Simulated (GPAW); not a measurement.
# PbS (Cmcm) in GPAW: settings compared, part 2 of 2

GPAW 26.7.0. Earlier steps stand in the parts before.

### 3 Single point, PBE

Contents of run.py:

```python
from ase import Atoms
from ase.dft.bandgap import bandgap
from ase.io import write
from ase.units import GPa
from gpaw import GPAW, PW

atoms = Atoms(['Pb', 'Pb', 'S', 'S'],
              cell=[[2.079952695, -5.991296865, 0.0],
                    [2.079952695, 5.991296865, 0.0],
                    [0.0, 0.0, 4.27932094]],
              scaled_positions=[[0.13056335, 0.86943665, 0.25],
                                [0.86943665, 0.13056335, 0.75],
                                [0.35479709, 0.64520291, 0.25],
                                [0.64520291, 0.35479709, 0.75]],
              pbc=True)

calc = GPAW(mode=PW(600),
            xc='PBE',
            kpts={'size': (4, 4, 3), 'gamma': True},
            occupations={'name': 'fermi-dirac', 'width': 0.05},
            nbands=33,
            convergence={'density': 1e-05, 'energy': 1e-05},
            maxiter=80,
            txt='gpaw.txt')
atoms.calc = calc
energy = atoms.get_potential_energy()
forces = atoms.get_forces()
stress = atoms.get_stress()
calc.write('gs.gpw')
write('result.traj', atoms)
print(f'Energy: {energy:.6f} eV')
print('Forces (eV/A):')
print(forces.round(4))
print('Stress (GPa):', (stress / GPa).round(3))
print('Fermi level:', round(calc.get_fermi_level(), 4), 'eV')
print(f'Gap: {bandgap(calc)[0]:.4f} eV, direct: {bandgap(calc, direct=True)[0]:.4f} eV')
```

Potentials or basis: GPAW PAW data sets (gpaw-data 1.2.1), pw.

On the command line:

```bash
$ OMP_NUM_THREADS=1 python run.py
```

gpaw.txt:

```text
__  _  _
 | _ |_)|_||  |
 |__||  | ||/\| - 26.7.0

Input parameters:
  mode=PW(ecut=600.0),
  convergence={'density': 1e-05, 'energy': 1e-05},
  kpts=MonkhorstPack(size=(4, 4, 3), gamma=True),
  maxiter=80,
  nbands=33,
  occupations=Occupations(name='fermi-dirac', width=0.05),
  xc=XC(name='PBE')

Diagonalizing LCAO Hamiltonian
Converting LCAO to pw mode

             Pb
         S S
       Pb

Atoms  # Å, Bohr magnetons
|   | symbol |        x |         y |        z |    initial magnetic moments |
|---|--------|----------|-----------|----------|-----------------------------|
| 0 |     Pb | 2.079953 |  4.426809 | 1.069830 | ( 0.0000,  0.0000,  0.0000) |
| 1 |     Pb | 2.079953 | -4.426809 | 3.209491 | ( 0.0000,  0.0000,  0.0000) |
| 2 |      S | 2.079953 |  1.739907 | 1.069830 | ( 0.0000,  0.0000,  0.0000) |
| 3 |      S | 2.079953 | -1.739907 | 3.209491 | ( 0.0000,  0.0000,  0.0000) |

Unit cell  # Å
| periodic |        x |         y |        z |  lengths |     angles |
|----------|----------|-----------|----------|----------|------------|
|      yes | 2.079953 | -5.991297 | 0.000000 | 6.342069 |  90.000000 |
|      yes | 2.079953 |  5.991297 | 0.000000 | 6.342069 |  90.000000 |
|      yes | 0.000000 |  0.000000 | 4.279321 | 4.279321 | 141.709848 |

Number of symmetries: 4
Symmetry operations  # r_c * U_cc + t_c -> r_c
|   | kind |            matrix            |
|---|------|------------------------------|
| 0 |  E   |  1, 0, 0,  0, 1, 0,  0, 0, 1 |
| 1 |  C2  |  0, 1, 0,  1, 0, 0,  0, 0,-1 |
| 2 |  σ   |  0,-1, 0, -1, 0, 0,  0, 0, 1 |
| 3 |  i   | -1, 0, 0,  0,-1, 0,  0, 0,-1 |

BZ-sampling:
  Number of BZ points: 48
  Number of IBZ points: 17

  Monkhorst-Pack size: [4, 4, 3]
  Monkhorst-Pack shift: [0.125, 0.125, 0.0]

K-points  # in reciprocal-cell coordinates
|     |                                coordinates |     weight |
|-----|--------------------------------------------|------------|
|   0 | (  0.00000000,   0.00000000,   0.00000000) | 0.02083333 |
|   1 | (  0.00000000,   0.00000000,   0.33333333) | 0.04166667 |
|   2 | (  0.25000000,  -0.25000000,  -0.33333333) | 0.04166667 |
|   3 | (  0.25000000,  -0.25000000,   0.00000000) | 0.04166667 |
|   4 | (  0.25000000,  -0.25000000,   0.33333333) | 0.04166667 |
|   5 | (  0.25000000,   0.00000000,  -0.33333333) | 0.08333333 |
|   6 | (  0.25000000,   0.00000000,   0.00000000) | 0.08333333 |
|   7 | (  0.25000000,   0.00000000,   0.33333333) | 0.08333333 |
|   8 | (  0.25000000,   0.25000000,   0.00000000) | 0.04166667 |
|   9 | (  0.25000000,   0.25000000,   0.33333333) | 0.08333333 |
| ... |                                            |            |
|  16 | (  0.50000000,   0.50000000,   0.33333333) | 0.04166667 |

Plane wave coefficients: 3579
Cutoff: 600.0 eV

[... 64 lines left out ...]
    |    s |        |       9.957 |    0.974 |
    |    p |        |      20.203 |    0.979 |
    |    d |        |       0.000 |    0.900 |

    Using partial waves for S as LCAO basis

Reference energy: -1156264.166523  # eV

eigensolver:
  PPCG
  Converge bands: occupied
  niter=2

density mixing:
  MSR1-Mixer
  Pratt-step length: 0.05
  Maximum mixing coefficient: 0.75
  Old densities: 10
  SVD Regularization: 0.005
  Good broyden scale: 1.0
  Trust region scale: 1.0
  Backstep threshold: 4.0
  History deletion threshold: 6.0
  Fourier metric: weight=20.0, sigma=0.015

occupation numbers:
  Fermi-Dirac:
    width: 0.0500  # eV

poisson solver:
  ecut: 4800.0  # eV

xc functional:
  name: PBE with 2 nearest neighbor stencil

convergence criteria:
- Maximum integral of absolute [dens]ity change: 1e-05 electrons / valence electron
- Maximum [total energy] change in last 3 cyles: 1e-05 eV / valence electron
- Maximum integral of absolute [eigenst]ate change: 4e-08 eV^2 / valence electron
maximum number of iterations: 80

SCF iterations
|iter     | |      energy | eigst |  dens |
|---------|-|-------------|-------|-------|
|iter:   1| |  -18.746410 | -0.03 |       |
|iter:   2| |  -18.523031 | -1.70 | -1.15 |
|iter:   3| |  -17.836579 | -1.51 | -1.20 |
|iter:   4| |  -17.836369 | -2.61 | -1.77 |
|iter:   5| |  -17.835861 | -3.31 | -2.13 |
|iter:   6| |  -17.835951 | -4.11 | -2.46 |
|iter:   7| |  -17.835991c| -5.46 | -3.29 |
|iter:   8| |  -17.835995c| -6.53 | -3.85 |
|iter:   9| |  -17.835995c| -7.61c| -4.48 |
|iter:  10| |  -17.835995c| -8.02c| -5.06c|

Converged in 10 steps
Energy contributions relative to reference atoms: (reference = -1156264.166523)

Energy contributions:
  Kinetic:          33.271015
  Coulomb:         -34.332429
  Zero:              0.090797
  External:          0.000000
  Xc:              -16.865378
  Entropy:          -0.000001
  Spinorbit:         0.000000
  ----------------------------
  Free energy:     -17.835995
  Extrapolated:    -17.835995

dipole moment: (0.000007, 0.000000, 0.000007)  # |e|*Ang

Fermi level: 5.915
Eigenvalues  # (at kpt = [0.000, 0.000, 0.000])
| band index |      eig [eV] | occ [0-2] |
|------------|---------------|-----------|
|          0 |       -11.064 |     2.000 |
|        ... |               |           |
|         12 |        -1.397 |     2.000 |
|         13 |        -0.467 |     2.000 |
|         14 |         1.127 |     2.000 |
|         15 |         2.389 |     2.000 |
|         16 |         2.937 |     2.000 |
|         17 |         3.667 |     2.000 |
[... 8 lines left out ...]
|         26 |        11.401 |     0.000 |
|         27 |        12.291 |     0.000 |
|        ... |               |           |
|         32 |        15.642 |     0.000 |

Gap: 1.180 eV
Transition (v -> c):
  (s=0, k=16, n=19, [0.50, 0.50, 0.33]) -> (s=0, k=15, n=20, [0.50, 0.50, 0.00])
Direct/indirect transitions are different
Direct gap: 1.380 eV
Transition at: (s=0, k=16, n=19, [0.50, 0.50, 0.33])

Forces  # eV/Ang
|       x |        y |        z |
|---------|----------|----------|
| 0.00000 |  0.03704 |  0.00001 |  # Pb   0
| 0.00000 | -0.03704 | -0.00001 |  # Pb   1
| 0.00000 | -0.14744 | -0.00005 |  # S    2
| 0.00000 |  0.14744 |  0.00005 |  # S    3

Stress tensor  # eV/Ang^3
|         x |         y |         z |
|-----------|-----------|-----------|
| -0.002511 |  0.000000 |  0.000000 |
|  0.000000 | -0.008681 | -0.000000 |
|  0.000000 | -0.000000 | -0.003503 |

# Writing to gs.gpw (mode='')
```

stdout:

```text
<dir> UserWarning: The angles between your unit-cell vectors are 90.0, 90.0 and 141.7 degrees.  Results may be wrong!  Please Niggli-reduce your unit-cell so that the angles are closer to 90 degrees:

  from ase.build import niggli_reduce
  niggli_reduce(atoms)

  warnings.warn(
Energy: -17.835995 eV
Forces (eV/A):
[[ 0.      0.037   0.    ]
 [ 0.     -0.037  -0.    ]
 [ 0.     -0.1474 -0.    ]
 [ 0.      0.1474  0.    ]]
Stress (GPa): [-0.402 -1.391 -0.561 -0.     0.     0.   ]
Fermi level: 5.9154 eV
Gap: 1.1804 eV, direct: 1.3801 eV
```

Hardware: 1 thread of AMD EPYC 9R14 (Zen 4), shared host.

Results:

```yaml
Free_energy: -17.8360 eV
Pressure: 0.8 GPa
Largest_force: 0.147 eV/Å
Band_gap_on_the_k_mesh: 1.18 eV, indirect (least direct gap 1.38 eV)
```

Forces on the atoms (eV/Å):
```
Pb   0.000  0.037  0.000
Pb   0.000 -0.037  0.000
S    0.000 -0.147  0.000
S    0.000  0.147  0.000
```

Levels at points of the mesh, in eV from the valence-band top:
| k point | band 16 | band 17 | band 18 | band 19 | band 20 | band 21 | band 22 | band 23 | band 24 | band 25 |
| --- | --- | --- | --- | --- | --- | --- | --- | --- | --- | --- |
| (0.00, 0.00, 0.00) | -2.92 | -2.37 | -1.64 | -1.46 | -0.47 | 4.67 | 4.74 | 4.88 | 5.58 | 5.80 |
| (0.50, 0.00, 0.00) | -2.00 | -1.33 | -1.15 | -0.33 | -0.32 | 1.79 | 1.88 | 2.23 | 2.99 | 3.16 |
| (0.50, 0.50, 0.00) | -2.60 | -1.91 | -1.85 | -1.30 | -0.44 | 1.18 | 4.46 | 4.85 | 4.96 | 5.54 |

Caveat: the k mesh is coarse (spacing up to 0.49 Å⁻¹), so the values aren't converged; spin-orbit coupling is left out, which as a rule narrows the gap of such compounds by several tenths of an eV; an odd mesh through Γ misses points on the zone boundary, where band edges often lie; the program warned that so skewed a cell can give wrong results.

### 4 Relaxation of cell and atoms, revPBE+D3(BJ)

Contents of run.py:

```python
from ase.calculators.mixing import SumCalculator
from ase.filters import FrechetCellFilter
from ase.io import read, write
from ase.optimize import FIRE
from dftd3.ase import DFTD3
from gpaw import GPAW, PW

atoms = read('POSCAR')

calc = GPAW(mode=PW(600),
            xc='revPBE',
            kpts={'size': (4, 4, 4), 'gamma': True},
            occupations={'name': 'fermi-dirac', 'width': 0.05},
            nbands=33,
            convergence={'density': 1e-05, 'energy': 1e-05},
            maxiter=150,
            txt='gpaw.txt')
atoms.calc = SumCalculator([calc, DFTD3(method='revpbe', damping='d3bj')])
opt = FIRE(FrechetCellFilter(atoms), trajectory='relax.traj', logfile='-')
done = opt.run(fmax=0.02, steps=60)
calc.write('gs.gpw')
write('result.traj', atoms)
print('Converged:', done)
print('Cell:', atoms.cell.cellpar().round(4))
print('Volume:', round(atoms.get_volume(), 4))
print(atoms.get_scaled_positions().round(5))
```

Contents of POSCAR:

```
PbS
1.0
    2.0799526950     -5.9912968650      0.0000000000
    2.0799526950      5.9912968650      0.0000000000
    0.0000000000      0.0000000000      4.2793209400
Pb S
2 2
Direct
    0.1305633500      0.8694366500      0.2500000000
    0.8694366500      0.1305633500      0.7500000000
    0.3547970900      0.6452029100      0.2500000000
    0.6452029100      0.3547970900      0.7500000000
```

Potentials or basis: the program's PAW data sets (release 1.2.1) made for this functional, pw.

On the command line:

```bash
$ OMP_NUM_THREADS=1 python run.py
```

It converged, with:

```
Free energy                            : -19.2514 eV
Relaxed volume                         : 24.99 Å³/atom
Relaxed cell                           : a = 6.116 Å, b = 6.116 Å, c = 4.234 Å, α = 90.00°, β = 90.00°, γ = 140.87°
Space group after relaxing (to 0.05 Å) : Cmcm (No. 63)
Energy gained by relaxing              : 12.9 meV/atom
Ionic steps                            : 32
Pressure after relaxing                : -0.1 GPa
Largest force after relaxing           : 0.018 eV/Å
Band gap on the k mesh                 : 1.21 eV, indirect (least direct gap 1.70 eV)
Dispersion energy per atom             : -0.686 eV
```

Forces in eV/Å, atoms in the order of the input:
```
Pb   0.000 -0.004  0.000
Pb   0.000  0.004  0.000
S    0.000 -0.018  0.000
S    0.000  0.018  0.000
```

Stress tensor (GPa, compression positive):
```
-0.11  0.00  0.00
 0.00 -0.10  0.00
 0.00  0.00  0.02
```

The path:
```
step  energy change (eV)  largest force (eV/Å)  pressure (GPa)  volume (Å³)
   1              0.0000                0.0946           -1.79       106.65
   2             -0.0028                0.1011           -1.71       106.42
   3             -0.0078                0.1126           -1.54       105.95
   4             -0.0144                0.1267           -1.30       105.29
   5             -0.0215                0.1396           -1.01       104.47
   6             -0.0284                0.1467           -0.68       103.54
   7             -0.0343                0.1433           -0.36       102.57
   8             -0.0389                0.1251           -0.06       101.61
   9             -0.0426                0.0889            0.19       100.65
  10             -0.0452                0.0335            0.37        99.77
  11             -0.0465                0.0328            0.45        99.06
  12             -0.0467                0.0320            0.44        99.08
  13             -0.0471                0.0304            0.41        99.13
  14             -0.0476                0.0280            0.38        99.19
  15             -0.0482                0.0250            0.34        99.28
  16             -0.0488                0.0215            0.28        99.38
  17             -0.0494                0.0178            0.22        99.50
  18             -0.0500                0.0205            0.16        99.63
  19             -0.0504                0.0279            0.08        99.78
  20             -0.0507                0.0342           -0.01        99.94
  21             -0.0509                0.0385           -0.10       100.10
  22             -0.0510                0.0391           -0.18       100.24
  23             -0.0510                0.0386           -0.17       100.23
  24             -0.0510                0.0378           -0.17       100.22
  25             -0.0510                0.0367           -0.17       100.21
  26             -0.0511                0.0349           -0.16       100.19
  27             -0.0511                0.0330           -0.15       100.17
  28             -0.0512                0.0308           -0.14       100.14
  29             -0.0512                0.0283           -0.12       100.11
  30             -0.0513                0.0254           -0.11       100.07
  31             -0.0514                0.0219           -0.09       100.02
  32             -0.0514                0.0180           -0.07        99.96
```

Final structure:
```
Pb S
1.0
     2.04837   -5.76317    0.00000
     2.04837    5.76317    0.00000
     0.00000    0.00000    4.23394
Pb S
2 2
Cartesian
  2.0484 4.3276 1.0585
  2.0484 -4.3276 3.1755
  2.0484 1.6368 1.0585
  2.0484 -1.6368 3.1755
```

Levels at points of the mesh, in eV from the valence-band top:
```csv
k point,band 17,band 18,band 19,band 20,band 21,band 22,band 23,band 24
"(0.00, 0.00, 0.00)",-2.40,-1.83,-1.54,-0.56,4.69,4.76,5.00,5.54
"(0.00, 0.00, 0.50)",-1.16,-1.16,0.00,0.00,1.85,1.85,2.78,2.78
"(0.50, 0.00, 0.00)",-1.45,-1.20,-0.33,-0.28,1.86,1.93,2.04,3.14
"(0.50, 0.00, 0.50)",-3.38,-3.38,-1.41,-1.41,3.39,3.39,5.53,5.53
"(0.50, 0.50, 0.00)",-2.09,-1.67,-1.35,-0.49,1.21,4.43,4.89,4.90
"(0.50, 0.50, 0.50)",-1.12,-1.12,-0.51,-0.51,1.85,1.85,3.34,3.34
```

Caveat: the k mesh is coarse; the real-space grid changes only in steps as the cell moves; spin-orbit coupling is left out, which as a rule narrows the gap of such compounds by several tenths of an eV; the program warned that so skewed a cell can give wrong results.
